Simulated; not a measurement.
# Te4Mo3 (R-3): relaxation of cell and ions in Python

Aim: a relaxation of cell and ions, for Te4Mo3 (R-3), run from a script.

Program: the Python package of the program. Level of theory: DFT PBEsol+D3(BJ), plane waves, PAW. These are calculated values, not measurements.

**What was measured.**

From “Superconducting properties of pseudobinary telluride Chevrel Phase Mo4Re2Te8”, 2022, arxiv:2206.02515, for a bulk crystal of Te4Mo3: lattice constant a 10.179 ± 0.001 Å; lattice constant c 11.674 ± 0.002 Å.

How close the calculation comes is told below.

**1. Starting point**

The structure is trigonal, space group R-3 (No. 148). The conventional cell has a = 10.179 Å, b = 10.179 Å, c = 11.674 Å, α = 90.00°, β = 90.00°, γ = 120.00°. Te (site symmetry 3) is surrounded by 3 Mo at 2.73 Å. Te (site symmetry 1) is surrounded by 4 Mo at 2.72 to 2.82 Å. Mo (site symmetry 1) is surrounded by 4 Mo at 2.70 to 2.79 Å and 5 Te at 2.72 to 2.82 Å.

No structure file is read: the coordinates are typed or built in the script.

**2. The code**

vcrelax_te4mo3.py reads:

```python
from pathlib import Path
import logging
import sys

import dft as az
from ase import Atoms
from ase.data import atomic_numbers
from ase.neighborlist import neighbor_list
import numpy as np
import spglib

logging.basicConfig(stream=sys.stdout, format="%(levelname)s %(message)s")
log = logging.getLogger("run")
log.setLevel(logging.INFO)

def edges_and_angles(cell):
    cell = np.asarray(cell)
    a, b, c = np.linalg.norm(cell, axis=1)
    cosines = cell[1] @ cell[2] / (b * c), cell[0] @ cell[2] / (a * c), cell[0] @ cell[1] / (a * b)
    return (a, b, c, *np.degrees(np.arccos(cosines)))

lattice = az.Lattice.of(
    (5.0895, 2.938424, 3.891333),
    (-5.0895, 2.938424, 3.891333),
    (0.0, -5.876848, 3.891333),
)
sites = [
    ("Te", (0.29112, 0.29112, 0.29112)),
    ("Te", (0.70888, 0.70888, 0.70888)),
    ("Te", (0.87742, 0.61856, 0.24499)),
    ("Te", (0.24499, 0.87742, 0.61856)),
    ("Te", (0.61856, 0.24499, 0.87742)),
    ("Te", (0.12258, 0.38144, 0.75501)),
    ("Te", (0.75501, 0.12258, 0.38144)),
    ("Te", (0.38144, 0.75501, 0.12258)),
    ("Mo", (0.95521, 0.25991, 0.08152)),
    ("Mo", (0.08152, 0.95521, 0.25991)),
    ("Mo", (0.25991, 0.08152, 0.95521)),
    ("Mo", (0.04479, 0.74009, 0.91848)),
    ("Mo", (0.91848, 0.04479, 0.74009)),
    ("Mo", (0.74009, 0.91848, 0.04479)),
]
cell = az.Crystal(lattice=lattice)
for symbol, position in sites:
    cell = cell.atom(symbol, position)

calculation = (
    cell.calculation()
    .functional("pbesol", dispersion="d3bj")
    .kpoints(4, center="gamma")
    .occupations(az.OccupationsMethod.COLD, width=0.1)
    .relax(max_steps=40, cell=True)
    .density()
    .potential()
    .electron_localization_function()
    .output_files(volumetric_format="npy")
)
steps = []


def follow(event):
    if event["event"] != "relax_step":
        return
    row = event["data"]
    steps.append(row)
    log.info(f"step {row['step']:3d}  E = {row['lagrangian_ev']:.5f} eV  largest force component = {row['allowed_force_max_ev_ang']:.4f} eV/A  P = {row['pressure_gpa']:.3f} GPa")


res = calculation.session().plan(threads=1).execute(on_event=follow)
r = res.report

first, last = steps[0], steps[-1]
symbols = [site.symbol for site in res.lattice.sites]
log.info(f"energy gained {first['lagrangian_ev'] - last['lagrangian_ev']:.4f} eV in {len(steps) - 1} steps")
for label, vectors in (("before", first["cell_ang"]), ("after", res.lattice.cell_ang)):
    print(label, "a b c (A) {:.4f} {:.4f} {:.4f}  angles {:.2f} {:.2f} {:.2f}".format(*edges_and_angles(vectors)), f" V = {abs(np.linalg.det(vectors)):.3f} A^3")
print("final stress xx yy zz (GPa, compression positive):", np.round(np.diag(r["stress_gpa"]), 3) + 0.0)

fractions = [site.position_frac for site in res.lattice.sites]
numbers = [atomic_numbers[s] for s in symbols]
for tolerance in (1e-3, 1e-2, 1e-1):
    print(f"space group at {tolerance} A:", spglib.get_spacegroup((res.lattice.cell_ang, fractions, numbers), symprec=tolerance))

final = Atoms(symbols, positions=last["positions_ang"], cell=res.lattice.cell_ang, pbc=True)
i, j, d = neighbor_list("ijd", final, 4.5)
log.info("neighbours within 1.15 times the shortest distance of each atom (A)")
for atom in range(len(final)):
    near = [m for m in np.argsort(d) if i[m] == atom]
    shell = [m for m in near if d[m] < 1.15 * d[near[0]]]
    print(f"{symbols[atom]}{atom} ({len(shell)}):", ", ".join(f"{symbols[j[m]]} {d[m]:.3f}" for m in shell))

change = np.array(last["positions_ang"]) @ np.linalg.inv(last["cell_ang"]) - np.array(first["positions_ang"]) @ np.linalg.inv(first["cell_ang"])
moved = np.linalg.norm(change @ np.array(last["cell_ang"]), axis=1)
print("displacement within the cell, strain taken out (A):", " ".join(f"{s}:{d:.3f}" for s, d in zip(symbols, moved)))

log.info(f"free energy      {r['free_energy_ev']:.5f} eV")
log.info(f"per atom         {r['free_energy_ev'] / len(res.lattice.sites):.5f} eV")
log.info(f"SCF iterations   {r['n_iterations']}  (converged: {r['converged']})")

folder = Path(res.write_results("fields"))
log.info("densities in e/A^3, potentials in eV, ELF without unit")
for name in sorted(p.name for p in folder.glob("*.npy")):
    field = np.load(folder / name)
    log.info(f"{name:16s} {str(field.shape):16s} min {field.min():10.4f}  mean {field.mean():10.4f}  max {field.max():10.4f}")
```

**3. Launch**

Started as:

```
python vcrelax_te4mo3.py
```

Standard output:

```text
DeckWarning: basis.ecutwfc = 420 eV, auto-derived from the records' recommended cutoffs: set by Te (normal level)
INFO step   1  E = -84607.48504 eV  largest force component = 0.3272 eV/A  P = -4.624 GPa
INFO step   2  E = -84607.37710 eV  largest force component = 0.8526 eV/A  P = 8.352 GPa
INFO step   3  E = -84607.84332 eV  largest force component = 0.0621 eV/A  P = -0.702 GPa
INFO step   4  E = -84607.85925 eV  largest force component = 0.1156 eV/A  P = 0.015 GPa
INFO step   5  E = -84607.85946 eV  largest force component = 0.0579 eV/A  P = -0.021 GPa
INFO step   6  E = -84607.86391 eV  largest force component = 0.0159 eV/A  P = -0.030 GPa
INFO step   7  E = -84607.86404 eV  largest force component = 0.0053 eV/A  P = 0.012 GPa
INFO step   8  E = -84607.85895 eV  largest force component = 0.0054 eV/A  P = 0.012 GPa
INFO energy gained 0.3739 eV in 7 steps
before a b c (A) 7.0484 7.0484 7.0484  angles 92.45 92.45 92.45  V = 349.172 A^3
after a b c (A) 6.8612 6.8612 6.8612  angles 92.29 92.29 92.29  V = 322.204 A^3
final stress xx yy zz (GPa, compression positive): [0.011 0.011 0.015]
space group at 0.001 A: R-3 (148)
space group at 0.01 A: R-3 (148)
space group at 0.1 A: R-3 (148)
INFO neighbours within 1.15 times the shortest distance of each atom (A)
Te0 (3): Mo 2.719, Mo 2.719, Mo 2.719
Te1 (3): Mo 2.719, Mo 2.719, Mo 2.719
Te2 (4): Mo 2.678, Mo 2.754, Mo 2.758, Mo 2.759
Te3 (4): Mo 2.678, Mo 2.754, Mo 2.758, Mo 2.759
Te4 (4): Mo 2.678, Mo 2.754, Mo 2.758, Mo 2.759
Te5 (4): Mo 2.678, Mo 2.754, Mo 2.758, Mo 2.759
Te6 (4): Mo 2.678, Mo 2.754, Mo 2.758, Mo 2.759
Te7 (4): Mo 2.678, Mo 2.754, Mo 2.758, Mo 2.759
Mo8 (9): Mo 2.663, Mo 2.663, Te 2.678, Te 2.719, Te 2.754, Te 2.758, Te 2.759, Mo 2.776, Mo 2.776
Mo9 (9): Mo 2.663, Mo 2.663, Te 2.678, Te 2.719, Te 2.754, Te 2.758, Te 2.759, Mo 2.776, Mo 2.776
Mo10 (9): Mo 2.663, Mo 2.663, Te 2.678, Te 2.719, Te 2.754, Te 2.758, Te 2.759, Mo 2.776, Mo 2.776
Mo11 (9): Mo 2.663, Mo 2.663, Te 2.678, Te 2.719, Te 2.754, Te 2.758, Te 2.759, Mo 2.776, Mo 2.776
Mo12 (9): Mo 2.663, Mo 2.663, Te 2.678, Te 2.719, Te 2.754, Te 2.758, Te 2.759, Mo 2.776, Mo 2.776
Mo13 (9): Mo 2.663, Mo 2.663, Te 2.678, Te 2.719, Te 2.754, Te 2.758, Te 2.759, Mo 2.776, Mo 2.776
displacement within the cell, strain taken out (A): Te:0.079 Te:0.079 Te:0.087 Te:0.087 Te:0.087 Te:0.087 Te:0.087 Te:0.087 Mo:0.047 Mo:0.047 Mo:0.047 Mo:0.047 Mo:0.047 Mo:0.047
INFO free energy      -84607.85895 eV
INFO per atom         -6043.41850 eV
INFO SCF iterations   6  (converged: True)
INFO densities in e/A^3, potentials in eV, ELF without unit
INFO elf.npy          (48, 48, 48)     min     0.0043  mean     0.3414  max     0.7671
INFO rho.npy          (48, 48, 48)     min     0.0197  mean     0.6580  max    17.2764
INFO v_es.npy         (48, 48, 48)     min   -80.1797  mean     9.2704  max   110.0244
INFO v_tot.npy        (48, 48, 48)     min  -107.0628  mean    -1.7280  max    87.6057
```

(Warnings from the package without file and line.)

Run time: 5.5 min. Hardware: 1 thread of Arm Neoverse V1, shared host; peak memory 0.99 GiB.

**4. What the engine kept of the run**

From the engine's report, whether the script printed it or not:

```tsv
item	value
SCF cycles in all	55
k-points solved	14
plane waves	6307
bands	128
valence electrons	212
free energy (eV)	-84607.85895
Fermi level (eV)	13.565
lowest empty less highest filled level on the mesh, by band count (eV)	-0.044
pressure (GPa; positive when compressed)	0.01
```

**5. Path of the relaxation**

The steps of the relaxation:

```
step  E - E(step 1) (eV/cell)  largest force component (eV/Å)  pressure (GPa)  volume (Å³)
   1                   0.0000                          0.3272           -4.62       349.17
   2                   0.1079                          0.8526            8.35       303.05
   3                  -0.3583                          0.0621           -0.70       327.77
   4                  -0.3742                          0.1156            0.01       321.97
   5                  -0.3744                          0.0579           -0.02       322.02
   6                  -0.3789                          0.0159           -0.03       322.29
   7                  -0.3790                          0.0053            0.01       322.20
   8                  -0.3739                          0.0054            0.01       322.20
```

Step 1 is the start. Step 8 repeats the geometry before it on a plane-wave basis chosen anew for that cell, so its energy need not be comparable with the rows above. Step 2 was tried and not accepted.

|  | before | after | change |
| --- | --- | --- | --- |
| a (Å) | 7.048 | 6.861 | -2.7 % |
| b (Å) | 7.048 | 6.861 | -2.7 % |
| c (Å) | 7.048 | 6.861 | -2.7 % |
| α (°) | 92.45 | 92.29 | -0.2 % |
| β (°) | 92.45 | 92.29 | -0.2 % |
| γ (°) | 92.45 | 92.29 | -0.2 % |
| volume (Å³/atom) | 24.94 | 23.01 | -7.7 % |
| shortest distance (Å) | 2.699 | 2.663 | -1.3 % |
| space group (0.01 Å) | R-3 | R-3 | same |

Forces and stress were held to the start's 6 operations: a distortion of lower symmetry was not tested.

**6. Fields in real space**

Density in a lattice plane of the grid's cell (edges 6.86 and 6.86 Å, at 0.256 of the third edge), which holds Te and Mo.

Ten even steps from '0' (0.03 e/Å³) to '9' (15.29 e/Å³):
```
000000000000012320000000
000000000000027962000000
000000000000038962000000
000000000000013420000000
000000000000000000000000
000000000000000000000000
000000000000000000000000
000000000000000000000000
000000000000000000000000
000000000000000000000000
000000000000000000000000
000000000000000000000000
000000243100000000000000
000001576200000000000000
000001354100000000000000
000000010000000000000000
210000000000000000000123
420000000000000000000244
320000000000000000000244
210000000000000000000122
```
Columns run along the first of these edges and rows up along the second, over one cell in 24 and 20 even steps from the bottom left corner. Atoms in the plane (fractional): Te at (0.62, 0.87), Mo at (0.96, 0.08).

ELF in the same plane.

Ten even steps from '0' (0.01) to '9' (0.73):
```
323443211257752135653345
345654322367620003664333
666667643367620003665445
765567864368752135664345
766566774247876667753246
876666763125888887632247
987777641001466654221247
788765310000011122222235
344432222110001246665322
111123567752113788887631
001357778886226888777752
113676656788436887777763
235765212578536887777863
246763000367524787788743
235764101467522467776422
632565545677410124442356
972367677885210112224899
894246667753223444325985
995344333334566777525986
963443222236766667732699
```
Columns run along the first of these edges and rows up along the second, over one cell in 24 and 20 even steps from the bottom left corner. Atoms in the plane (fractional): Te at (0.62, 0.87), Mo at (0.96, 0.08).

Both are smooth fields of the valence electrons: close to the nuclei they are not physical.

Maxima of ELF outside the ion cores: 0.75 beside Te, off the lines to its neighbours, 1.4 Å from Te; 0.60 on the Te–Mo line, 1.2 Å from Te.

**7. The same input on the command line**

The engine's input of that run, saved to a file, gives the whole log.

input.yaml reads:

```yaml
crystal:
  lattice:
    - [5.0895, 2.938424, 3.891333]
    - [-5.0895, 2.938424, 3.891333]
    - [0.0, -5.876848, 3.891333]
  atoms:
    - { symbol: Te, position: [0.29112, 0.29112, 0.29112] }
    - { symbol: Te, position: [0.70888, 0.70888, 0.70888] }
    - { symbol: Te, position: [0.87742, 0.61856, 0.24499] }
    - { symbol: Te, position: [0.24499, 0.87742, 0.61856] }
    - { symbol: Te, position: [0.61856, 0.24499, 0.87742] }
    - { symbol: Te, position: [0.12258, 0.38144, 0.75501] }
    - { symbol: Te, position: [0.75501, 0.12258, 0.38144] }
    - { symbol: Te, position: [0.38144, 0.75501, 0.12258] }
    - { symbol: Mo, position: [0.95521, 0.25991, 0.08152] }
    - { symbol: Mo, position: [0.08152, 0.95521, 0.25991] }
    - { symbol: Mo, position: [0.25991, 0.08152, 0.95521] }
    - { symbol: Mo, position: [0.04479, 0.74009, 0.91848] }
    - { symbol: Mo, position: [0.91848, 0.04479, 0.74009] }
    - { symbol: Mo, position: [0.74009, 0.91848, 0.04479] }
kpoints:
  mp_grid: { grid: [4, 4, 4], shift: [0.0, 0.0, 0.0] }
hamiltonian:
  xc: pbesol
  dispersion: d3bj
scf:
  occupations: { method: cold, width: 0.1 }
relax:
  max_steps: 40
  cell: {}
output:
  write_density: true
  write_potential: true
  volumetric_format: npy
  elf: true
```

Started as:

```
dft run input.yaml --threads 1 --pin off --max-ram 3072MiB --backend cpu --events-out ev --progress --plain --runs-dir out
```

Standard output, cut to the lines that bear on the results:

```text
Warning: RAYON_NUM_THREADS=1 ignored (pool sized by the plan → 1); use --threads N
[...]
Pseudopotentials: kind: paw
Pseudopotential: Te, paw, valence charge 16, recommended cutoff 420 eV (normal), Te.paw
Pseudopotential: Mo, paw, valence charge 14, recommended cutoff 420 eV (normal), Mo.paw
Functional definition: PBEsol
[...]
Crystal: 14 atoms, lattice volume = 349.172 Å³
Basis set: ecut = 420 eV, 6763 PW (Γ), exchange–correlation on 96×96×96 points (8 copies of the dense FFT grid, shifted against one another)
Bands: 128, of which v1, the nominal top of the filled ones, is band 106 counted from 1 (105 counted from 0)
Symmetry: 6 space group operations
Space group: R-3 (ITA 148), of the structure as read, at distance tolerance 7.0e-5 Å
k-points: 14 of 64
[...]
SCF iter   1: F=—  HF=-84607.487976 eV  |F-HF|=—  |Δ(HF+E_count)|=         —  Δρ=5.42e-3  dr2=6.81e-2  ethr=1.77e-3  ⟨swp⟩=6.0  Hψ=6549  notcnv=0
[...]
    - { symbol: Te, position: [0.8721477355878408, 0.6185483371376392, 0.2562730114247308] }
    - { symbol: Te, position: [0.2562730114247311, 0.8721477355878409, 0.6185483371376395] }
    - { symbol: Te, position: [0.6185483371376395, 0.2562730114247311, 0.8721477355878409] }
    - { symbol: Te, position: [0.12785226441215902, 0.38145166286236054, 0.743726988575269] }
    - { symbol: Te, position: [0.7437269885752689, 0.12785226441215908, 0.3814516628623605] }
    - { symbol: Te, position: [0.38145166286236054, 0.7437269885752689, 0.12785226441215908] }
    - { symbol: Mo, position: [0.9576018946048243, 0.26625491785551153, 0.08022589800841612] }
    - { symbol: Mo, position: [0.08022589800841629, 0.9576018946048241, 0.2662549178555115] }
    - { symbol: Mo, position: [0.2662549178555114, 0.08022589800841601, 0.9576018946048241] }
    - { symbol: Mo, position: [0.042398105395175856, 0.7337450821444886, 0.9197741019915839] }
    - { symbol: Mo, position: [0.9197741019915838, 0.04239810539517597, 0.7337450821444885] }
    - { symbol: Mo, position: [0.7337450821444884, 0.9197741019915839, 0.04239810539517597] }
```

Run time: 5.5 min. Hardware: 1 thread of Arm Neoverse V1, shared host; peak memory 0.87 GiB.

Script and command line differ by 0.000 meV in the energy.

**8. What came out**

| quantity | value |
| --- | --- |
| free energy | -84607.8589 eV (-6043.4185 eV/atom) |
| moves of the relaxation | 5 |
| energy gained (ahead of the last change of basis) | 27.1 meV/atom |
| last largest force component | 0.0054 eV/Å |
| relaxed conventional cell | a = 9.895 Å, b = 9.895 Å, c = 11.400 Å, α = 90.00°, β = 90.00°, γ = 120.00° |
| space group at the end | R-3 |
| highest ELF outside the cores | 0.75, beside Te, off the lines to its neighbours |

In words: Against the measured lattice constant a of Te4Mo3, 10.179 Å (quoted in “Superconducting properties of pseudobinary telluride Chevrel Phase Mo4Re2Te8”, 2022, arxiv:2206.02515), the calculated 9.895 Å is off by -2.8 %. Measured lattice constant c of Te4Mo3: 11.674 Å (quoted in “Superconducting properties of pseudobinary telluride Chevrel Phase Mo4Re2Te8”, 2022, arxiv:2206.02515). This calculation gives 11.400 Å (-2.3 %). That is the cell relaxed with PBEsol+D3(BJ), without thermal expansion or zero-point motion. The volume shrank by 7.7 % over 5 moves, and the space group stayed R-3. What to keep in mind:
- For a metal this k-point mesh is coarse: on a finer one energies can move by several to tens of meV an atom and pressures by half a GPa or more, differences at one mesh by less.
- Energies along a relaxation are free energies. Rows at an unchanged volume are solved on a plane-wave basis chosen afresh for that cell, so the energy jumps there and such rows are no steps of the walk.
- Edges and angles that the script prints are those of the cell as typed, here a primitive one.
- The fields are valence quantities on the plane-wave grid; their values near the nuclei depend on the potentials.
